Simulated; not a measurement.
**Does relaxation matter for the field gradients of AlHO₂?**

Start: a Materials Project structure (computed, not necessarily an observed phase).

```cif
data_AlHO2
_symmetry_space_group_name_H-M 'Pnma'
_symmetry_Int_Tables_number 62
_cell_length_a 9.3871
_cell_length_b 2.8380
_cell_length_c 4.3860
_cell_angle_alpha 90.000
_cell_angle_beta 90.000
_cell_angle_gamma 90.000
loop_
_atom_site_label
_atom_site_type_symbol
_atom_site_symmetry_multiplicity
_atom_site_Wyckoff_symbol
_atom_site_fract_x
_atom_site_fract_y
_atom_site_fract_z
Al Al 4 c 0.3566 0.2500 0.4506
H H 4 c 0.5909 0.2500 0.0894
O9 O 4 c 0.6977 0.2500 0.7950
O13 O 4 c 0.5547 0.2500 0.3042
```

One atom of each set is listed.

Method: Kohn–Sham DFT, PBE, plane waves and PAW (field gradients read without the response of the frozen cores, which leaves them typically 4 to 6 % off), scalar-relativistic, 420 eV cutoff, Γ-centred 3×8×5 k-points, Fermi–Dirac smearing 0.02 eV.

The largest force at the start is 0.30 eV/Å. Relaxing the ions at fixed cell moves them by 0.027 Å at most (atom 6, H) and 0.019 Å rms.

| site | moved (Å) | first shell before | first shell after | V_zz before (10²¹ V/m²) | η before |
| --- | --- | --- | --- | --- | --- |
| Al | 0.008 | 6 O at 1.85–1.97 Å | 6 O at 1.86–1.97 Å | -0.74 | 0.95 |
| H | 0.027 | 1 O at 1.00 Å | 1 O at 1.02 Å | 2.69 | 0.02 |
| O9 | 0.025 | 3 Al at 1.85–1.86 Å; also 1 H at 1.63 Å | 3 Al at 1.86–1.87 Å; also 1 H at 1.58 Å | -3.04 | 0.47 |
| O13 | 0.009 | 1 H at 1.00 Å, 3 Al at 1.97 Å | 1 H at 1.02 Å, 3 Al at 1.97 Å | 8.31 | 0.12 |

Q: How do the gradients change?

A: 

| site | V_zz after | η after | change of V_zz |
| --- | --- | --- | --- |
| Al | -0.68 | 0.95 | +0.06 |
| H | 2.30 | 0.02 | -0.39 |
| O9 | -2.86 | 0.56 | +0.18 |
| O13 | 7.95 | 0.12 | -0.36 |

The largest change of V_zz is on H, from 2.69 to 2.30. In per cent, |V_zz| changes by -7 on Al, -15 on H, -6 to -4 on O (all sites that start above 0.5). The bond to hydrogen gets longer (H–O from 1.00 to 1.02 Å), and the gradient at hydrogen falls steeply with it.

Before: At this cell the PBE pressure is 8 GPa, so with PBE the cell would grow if it were relaxed. The entry's cell may itself be off.
After: At this cell the PBE pressure is 6 GPa, so with PBE the cell would grow if it were relaxed. The entry's cell may itself be off.

Cost: of two timed runs behind this (inputs of 16 atoms), the shorter needed 8.2 s of wall time and the longer 44 s, on one thread of Intel Xeon Platinum 8488C (Sapphire Rapids). Launch command: `dft run input.yaml --threads 1 --pin off --max-ram 3072MiB --backend cpu --events-out ev --progress --plain --runs-dir out`. The hosts were shared with other jobs. The program was a development build.
